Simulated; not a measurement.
# ScPt3: properties at the relaxed cell

The task here is to estimate one member of a computed series from the others.

Method: DFT PBEsol, scalar-relativistic, plane waves, PAW.

1 further run of the same task is left out (set aside as unsound or not needed).

### The system as given

Symmetry: Pm-3m, No. 221, cubic system. The conventional cell has a = 3.951 Å, b = 3.951 Å, c = 3.951 Å, α = 90.00°, β = 90.00°, γ = 90.00°. Around Sc (site symmetry m-3m) lie 12 Pt at 2.79 Å. Around Pt (site symmetry 4/mmm) lie 4 Sc at 2.79 Å and 8 Pt at 2.79 Å.

Structure file:

```
CELL_PARAMETERS angstrom
3.95143 0.00000 0.00000
0.00000 3.95143 0.00000
0.00000 0.00000 3.95143
ATOMIC_POSITIONS crystal
Sc 0.00000 0.00000 0.00000
Pt 0.00000 0.50000 0.50000
Pt 0.50000 0.00000 0.50000
Pt 0.50000 0.50000 0.00000
```

This cell was relaxed beforehand with the same method: volume 15.42 Å³/atom, gap on the mesh none (metal).

The first run:

input.yaml

```yaml
crystal:
  lattice:
    - [3.9514272451, 0.0, 0.0]
    - [0.0, 3.9514272451, 0.0]
    - [0.0, 0.0, 3.9514272451]
  atoms:
    - { symbol: Sc, position: [0.0, 0.0, 0.0] }
    - { symbol: Pt, position: [0.0, 0.5, 0.5] }
    - { symbol: Pt, position: [0.5, 0.0, 0.5] }
    - { symbol: Pt, position: [0.5, 0.5, 0.0] }
basis:
  ecutwfc: 420
kpoints:
  mp_grid: { grid: [10, 10, 10] }
  band_path:
    path:
      - [[0.0, 0.0, 0.0], [0.0, 0.5, 0.0], [0.5, 0.5, 0.0], [0.0, 0.0, 0.0], [0.5, 0.5, 0.5], [0.0, 0.5, 0.0]]
      - [[0.5, 0.5, 0.5], [0.5, 0.5, 0.0]]
    npoints: 14
hamiltonian:
  xc: pbesol
scf:
  occupations: { method: gaussian, width: 0.1 }
  n_extra_bands: 10
output:
  forces: true
  stress: true
  eigenvalues: true
  populations: true
  dos: { projected: true, de: 0.02, nscf_kmesh: { grid: [15, 15, 15] } }
  bader: true
  write_density: true
  write_potential: true
  elf: true
  volumetric_format: npy
```

Command:

```
$ dft run input.yaml --threads 1 --pin off --max-ram 2560MiB --backend cpu --events-out ev --progress --plain --runs-dir out
```

Steps of the session up to this table: Electronic structure at the relaxed geometry; The cell as listed, for comparison; The cell scaled to 0.97 of its volume; Volume × 1.03; The cell scaled to 0.94 of its volume; Point at V/V0 = 1.06; Point at V/V0 = 0.91; Point at V/V0 = 1.10; Point at V/V0 = 0.88.

One table of the session follows, with a row left open; its other results are not shown here.

It belongs to the step «Energy against volume». 

| volume (Å³/atom) | energy above the lowest point (meV/atom) | pressure (GPa) |
| --- | --- | --- |
| 13.573 | 204.4 | 40.20 |
| 14.036 | 107.5 | 27.30 |
| 14.499 | ? | ? |
| 14.961 | 10.5 | 7.52 |
| 15.424 | 0.0 | 0.00 |
| 15.887 | 9.4 | -6.28 |
| 16.350 | 35.5 | -11.49 |
| 16.967 | 91.2 | -17.07 |

Estimate the missing values for volume (Å³/atom) = 14.499.

Worked estimate for «energy above the lowest point (meV/atom)». A straight line through the neighbours (14.036, 107.5) and (14.961, 10.5) gives 107.5 + (10.5 − 107.5) × (14.499 − 14.036) / (14.961 − 14.036) = 58.9; a parabola fitted to 4 rows on both sides gives 44.6.

**Answer.** energy above the lowest point (meV/atom): 44.7; pressure (GPa): 16.52. In «energy above the lowest point (meV/atom)» the line misses by +14.2 and the parabola by -0.1.

Wall times with 4 atoms in the input, where recorded: PBEsol single point (9 runs), 6.1 to 45 s each; PBEsol cell relaxation, 34 s. They ran on one thread of Arm Neoverse V1. Each time covers all that its run computed. The hosts were shared with other jobs. The program was a development build.
